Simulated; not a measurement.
**Cu: the effect of functional**

Crystal: Cu.

```
Cu
1.0
    -1.47109    1.47109    1.40307
     1.47109   -1.47109    1.40307
     1.47109    1.47109   -1.40307
Cu
1
Direct
  0.00000 0.00000 0.00000
```

This isn't the form of Cu at room conditions, which is fcc.

The cell isn't the ideal one: volume scaled by 1.06.

Alike in all runs:

| Property | Result |
| --- | --- |
| Program | unnamed code |
| Task | single point |
| Potentials or basis | all-electron LAPW, scalar-relativistic |
| Cutoff | 308 eV (chosen from the basis error) |
| Basis error allowed | 0.001 eV/atom |
| k mesh | 13 × 13 × 13 |
| Occupations | fermi-dirac, width 0.05 eV |
| Spin | no spin polarisation |

| functional | pressure (GPa) |
| --- | --- |
| LDA | ? |
| PBEsol | -9.3 |
| r2SCAN | -7.8 |

Question: What does the run with functional LDA give?

Answer: Pressure -15.0 GPa.

Wall-clock times: LDA single point, 12 s; PBEsol single point, 12 s; r2SCAN single point, 14 s. They ran on one thread of Arm Neoverse V1. Each time covers all that its run computed. The hosts were shared, and the program was a development build.
